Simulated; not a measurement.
## Coordination and 113In quadrupole coupling in Ba₃InB₃O₉

Cell: a computed structure from the Materials Project (it need not be an observed phase), taken as it stands.

```cif
data_Ba3InB3O9
_symmetry_space_group_name_H-M 'R-3:H'
_symmetry_Int_Tables_number 148
_cell_length_a 12.8232
_cell_length_b 12.8232
_cell_length_c 9.4288
_cell_angle_alpha 90.000
_cell_angle_beta 90.000
_cell_angle_gamma 120.000
loop_
_atom_site_label
_atom_site_type_symbol
_atom_site_symmetry_multiplicity
_atom_site_Wyckoff_symbol
_atom_site_fract_x
_atom_site_fract_y
_atom_site_fract_z
Ba Ba 18 f 0.1369 0.3719 0.5280
In7 In 3 a 0.0000 0.0000 0.0000
In8 In 3 b 0.0000 0.0000 0.5000
B B 18 f 0.9443 0.1301 0.2649
O15 O 18 f 0.8834 0.0309 0.3545
O21 O 18 f 0.9875 0.2452 0.3135
O27 O 18 f 0.9499 0.1118 0.1201
```

One atom of each set is listed; the run and its k-mesh use a cell of 32 atoms with edges of 8.04, 8.04, 8.04 Å.

The numbers come from a DFT calculation (PBE, plane waves and PAW, scalar-relativistic, 420 eV cutoff, Γ-centred 4×4×4 k-points, Fermi–Dirac smearing 0.02 eV).

Q(113In) = 761.0 mb.

Task: Order the In environments from the weakest to the strongest quadrupole coupling.
A. In8: 6 O at 2.21 Å
B. In7: 6 O at 2.16 Å

Result: B (20.6 MHz, η = 0.00), A (82.6 MHz, η = 0.00).

An axis of threefold or higher order runs through In7 and In8, so V_zz lies along it and η is zero. Like point charges on the first shell alone (each adding as 1/d³) would put In7 above In8: the covalent part of each bond and the atoms beyond the first shell count as well.

The largest force is 0.4 eV/Å, so the atoms aren't at the calculated equilibrium and relaxing them would move these values. Without spin–orbit coupling (the program notes it for In) the gradients can shift by some per cent, and by up to a factor of two, as the program warns.

Run time: the run behind this (32 atoms in its input) took 3.4 min (wall time) on one thread of Intel Xeon at 2.5 GHz (Skylake/Cascade Lake), with a peak memory of 1.2 GiB. Command: `dft run input.yaml --threads 1 --pin off --max-ram 3072MiB --backend cpu --events-out ev --progress --plain --runs-dir out`. The host was shared with other jobs. The program was a development build.
